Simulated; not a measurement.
This script drives the program, Python API.

The script, `cuni.py`:
```python
# -*- coding: utf-8 -*-
"""Magnetic orders of CuNi compared."""

import dft as az
import numpy as np


def count_gap(report):
    # lowest empty less highest filled band, counting bands; zero where they overlap
    return max(report.get("gap_by_band_count_ev") or 0.0, 0.0)

CELL = [
    (4.943128, 0.0, 0.0),
    (-1.235782, 2.140437, 0.0),
    (0.0, 0.0, 4.099974),
]
ATOMS = [
    ("Cu", (0.0, 0.0, 0.5)),
    ("Ni", (1 / 3, 1 / 3, 0.0)),
    ("Cu", (0.5, 0.0, 0.5)),
    ("Ni", (5 / 6, 1 / 3, 0.0)),
]


def magnet(moments):
    crystal = az.Crystal(lattice=az.Lattice.of(CELL))
    for (symbol, position), moment in zip(ATOMS, moments):
        crystal = crystal.atom(symbol, position, moment=moment or None)
    return crystal


def main():
    # starting moments in muB, one an atom
    orders = {
        "FM": [0, 1.5, 0, 1.5],
        "AFM": [0, 1.5, 0, -1.5],
    }

    rows = []
    for label, moments in orders.items():
        job = (
            magnet(moments).calculation()
            .functional("pbesol")
            .basis(550)
            .kpoints(15, 15, 8, center="gamma")
            .occupations("Fermi-Dirac")
            .scf(tolerance=1e-10, max_iterations=100)
            .spin("collinear")
            .band_table()
        )
        summary = job.run(threads=1).report
        rows.append((label, summary["free_energy_ev"], summary["magnetization_mub"], summary["absolute_magnetization_mub"], max(abs(m) for m in summary["site_moments_mub"]), count_gap(summary)))
        print(label, "site moments:", [round(m, 2) for m in summary["site_moments_mub"]])

    lowest = min(row[1] for row in rows)
    rows = [(row[0], 1000 * (row[1] - lowest) / 2, *row[2:]) for row in sorted(rows, key=lambda row: row[1])]
    print("         order  meV/magnetic atom         net muB    absolute muB  largest site muB  gap by band count eV")
    for row in rows:
        print(f"{str(row[0]):>14s}  {row[1]:17.2f}  {row[2]:14.3f}  {row[3]:14.3f}  {row[4]:16.3f}  {row[5]:20.3f}")
    print("lowest of these starts:", rows[0][0])


if __name__ == "__main__":
    main()
```

It is started by `python cuni.py`. How long does it take on 1 thread of Arm Neoverse V2, on a shared host, and how much memory does it need?

It took about 14 min, with a peak of 1.8 GiB, for 2 runs of the engine.

Running `python cuni.py` prints:
```text
RunWarning: the starting moments were not kept: the SCF closed with an absolute magnetisation of 1.7e-6 μB, where they sum to 3 μB in size (2 sites). That is at most 0.1 of that sum. Measured as dr2_m measures the in/out step, that magnetisation stands [...]
FM site moments: [0.0, -0.0, 0.0, -0.0]
AFM site moments: [0.0, -0.0, -0.0, 0.0]
         order  meV/magnetic atom         net muB    absolute muB  largest site muB  gap by band count eV
           AFM               0.00           0.000           0.000             0.000                 0.000
            FM               0.00          -0.000           0.000             0.000                 0.000
lowest of these starts: AFM
```
(Warnings from the package without file and line, shortened, repeats left out.)

Notes:
- The SCF didn't keep the moments it started from (some shrank, vanished or turned); what is printed is the state reached.
- A gap by band count of zero or less means overlapping bands, a metal.
- The structure comes from a database of computed cells and needn't be a stable or known phase.
- Levels are Kohn-Sham eigenvalues on this mesh.
- Each row is the state reached from that start at the given structure, not necessarily the lowest of its order; other orders weren't tried.
